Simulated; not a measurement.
SiF4 on the (111) surface of HfO2, space group Fm-3m (No. 225), its top face closed with OH (H on the anions), its bottom face bare (top face towards +c; held atoms: 1, 2, 3, 4, 5, 6, 7, 8, 9, 10, 11, 12, 13, 14, 15, 16, 17, 18, 19, 20, 21, 22, 23, 24), one molecule per 44.6 Å². Starting structure (heteroatom down, lowest atom F over a bridge H-H site; the molecule's atoms stand last):

```yaml
crystal:
  lattice:
    - [7.17414, 0.00000, 0.00000]
    - [-3.58707, 6.21299, 0.00000]
    - [0.00000, 0.00000, 29.57616]
  atoms:
    - { symbol: O, position: [0.50000, 0.50000, 0.27049] }
    - { symbol: O, position: [0.50000, 0.00000, 0.27049] }
    - { symbol: O, position: [0.00000, 0.50000, 0.27049] }
    - { symbol: O, position: [0.00000, 0.00000, 0.27049] }
    - { symbol: Hf, position: [0.33333, 0.16667, 0.29524] }
    - { symbol: Hf, position: [0.33333, 0.66667, 0.29524] }
    - { symbol: Hf, position: [0.83333, 0.16667, 0.29524] }
    - { symbol: Hf, position: [0.83333, 0.66667, 0.29524] }
    - { symbol: O, position: [0.66667, 0.33333, 0.32000] }
    - { symbol: O, position: [0.66667, 0.83333, 0.32000] }
    - { symbol: O, position: [0.16667, 0.33333, 0.32000] }
    - { symbol: O, position: [0.16667, 0.83333, 0.32000] }
    - { symbol: O, position: [0.83333, 0.66667, 0.36951] }
    - { symbol: O, position: [0.83333, 0.16667, 0.36951] }
    - { symbol: O, position: [0.33333, 0.66667, 0.36951] }
    - { symbol: O, position: [0.33333, 0.16667, 0.36951] }
    - { symbol: Hf, position: [0.66667, 0.33333, 0.39427] }
    - { symbol: Hf, position: [0.66667, 0.83333, 0.39427] }
    - { symbol: Hf, position: [0.16667, 0.33333, 0.39427] }
    - { symbol: Hf, position: [0.16667, 0.83333, 0.39427] }
    - { symbol: O, position: [0.00000, 0.50000, 0.41903] }
    - { symbol: O, position: [0.00000, 0.00000, 0.41903] }
    - { symbol: O, position: [0.50000, 0.50000, 0.41903] }
    - { symbol: O, position: [0.50000, 0.00000, 0.41903] }
    - { symbol: O, position: [0.16776, 0.83389, 0.46746] }
    - { symbol: O, position: [0.16776, 0.33389, 0.46746] }
    - { symbol: O, position: [0.66776, 0.83389, 0.46746] }
    - { symbol: O, position: [0.66776, 0.33389, 0.46746] }
    - { symbol: Hf, position: [0.99375, 0.49659, 0.49229] }
    - { symbol: Hf, position: [0.99375, 0.99659, 0.49229] }
    - { symbol: Hf, position: [0.49375, 0.49659, 0.49229] }
    - { symbol: Hf, position: [0.49375, 0.99659, 0.49229] }
    - { symbol: O, position: [0.33827, 0.66912, 0.51771] }
    - { symbol: O, position: [0.33827, 0.16912, 0.51771] }
    - { symbol: O, position: [0.83827, 0.66912, 0.51771] }
    - { symbol: O, position: [0.83827, 0.16912, 0.51771] }
    - { symbol: O, position: [0.05166, 0.52958, 0.57857] }
    - { symbol: O, position: [0.05166, 0.02958, 0.57857] }
    - { symbol: O, position: [0.55166, 0.52958, 0.57857] }
    - { symbol: O, position: [0.55166, 0.02958, 0.57857] }
    - { symbol: H, position: [0.02080, 0.63918, 0.58961] }
    - { symbol: H, position: [0.02080, 0.13918, 0.58961] }
    - { symbol: H, position: [0.52080, 0.63918, 0.58961] }
    - { symbol: H, position: [0.52080, 0.13918, 0.58961] }
    - { symbol: H, position: [0.20159, 0.61243, 0.56594] }
    - { symbol: H, position: [0.20159, 0.11243, 0.56594] }
    - { symbol: H, position: [0.70159, 0.61243, 0.56594] }
    - { symbol: H, position: [0.70159, 0.11243, 0.56594] }
    - { symbol: Si, position: [0.27080, 0.38918, 0.68429] }
    - { symbol: F, position: [0.39294, 0.62740, 0.70198] }
    - { symbol: F, position: [0.38689, 0.26706, 0.70198] }
    - { symbol: F, position: [0.27080, 0.38918, 0.63120] }
    - { symbol: F, position: [0.03258, 0.27309, 0.70198] }
```

Theory: DFT PBE+D3(BJ), scalar-relativistic, plane waves, PAW. Cutoff 420 eV; k points 3×3×1 on the computed 53-atom cell (Γ-centred); Gaussian smearing, width 0.05 eV; no spin polarisation. A dipole correction removes the field between periodic images along c.

E_ads is per molecule, from the clean relaxed slab and the free relaxed molecule; negative means bound; no zero-point or thermal terms, forces under 0.04 eV/Å, and the free molecule is spin-polarised where open-shell. Heights count from the highest slab atom.

**Question.** What does it relax to?

**Answer.** E_ads = -0.95 eV; the molecule stays whole. Final structure after 60 steps:

```
CELL_PARAMETERS angstrom
7.17414 0.00000 0.00000
-3.58707 6.21299 0.00000
0.00000 0.00000 29.57616
ATOMIC_POSITIONS crystal
O 0.50000 0.50000 0.27049
O 0.50000 0.00000 0.27049
O 0.00000 0.50000 0.27049
O 0.00000 0.00000 0.27049
Hf 0.33333 0.16667 0.29524
Hf 0.33333 0.66667 0.29524
Hf 0.83333 0.16667 0.29524
Hf 0.83333 0.66667 0.29524
O 0.66667 0.33333 0.32000
O 0.66667 0.83333 0.32000
O 0.16667 0.33333 0.32000
O 0.16667 0.83333 0.32000
O 0.83333 0.66667 0.36951
O 0.83333 0.16667 0.36951
O 0.33333 0.66667 0.36951
O 0.33333 0.16667 0.36951
Hf 0.66667 0.33333 0.39427
Hf 0.66667 0.83333 0.39427
Hf 0.16667 0.33333 0.39427
Hf 0.16667 0.83333 0.39427
O 0.00000 0.50000 0.41903
O 0.00000 0.00000 0.41903
O 0.50000 0.50000 0.41903
O 0.50000 0.00000 0.41903
O 0.16624 0.83804 0.47002
O 0.15316 0.32176 0.46469
O 0.68313 0.87416 0.46946
O 0.67729 0.31254 0.47107
Hf 0.00290 0.50370 0.49608
Hf 0.00208 0.00370 0.49010
Hf 0.49395 0.49200 0.49195
Hf 0.47739 0.98792 0.49423
O 0.33478 0.65027 0.51064
O 0.33455 0.18247 0.51962
O 0.81765 0.66575 0.51462
O 0.92795 0.20681 0.53129
O 0.02233 0.56921 0.57274
O 0.08242 0.95981 0.59150
O 0.58039 0.65892 0.58446
O 0.55003 0.98690 0.56491
H 0.05151 0.71451 0.58250
H 0.06420 0.00375 0.62152
H 0.56255 0.79550 0.57996
H 0.53147 0.07700 0.58693
H 0.12042 0.53873 0.59002
H 0.20883 0.08154 0.57705
H 0.71701 0.68830 0.56963
H 0.81118 0.14310 0.55431
Si 0.51260 0.51331 0.64156
F 0.71806 0.72483 0.66177
F 0.55070 0.33672 0.61474
F 0.28282 0.50534 0.63415
F 0.43831 0.37742 0.68822
```

Each end is the local minimum that its start leads to.

The reference crystal is the fluorite-type form of HfO2, which isn't its usual structure.

Wall times, where recorded: PBE+D3(BJ) cell relaxation (3 atoms), 2.6 s on 4 threads of Intel Xeon Platinum 8488C (Sapphire Rapids); PBE+D3(BJ) single point (3 runs, 5 to 53 atoms), 1.8 to 26 s each on 8 threads of Intel Xeon 6975P-C (Granite Rapids); PBE+D3(BJ) relaxation (3 runs, 48 to 53 atoms), 8.4 to 28 min each on 8 threads of Intel Xeon 6975P-C (Granite Rapids). Launch command of the longest: `dft run input.yaml --threads 8 --pin off --max-ram 20480MiB --backend cpu --events-out ev --progress --plain --runs-dir out`. Each time covers all that its run computed. The hosts were shared with other jobs. The program was a development build.
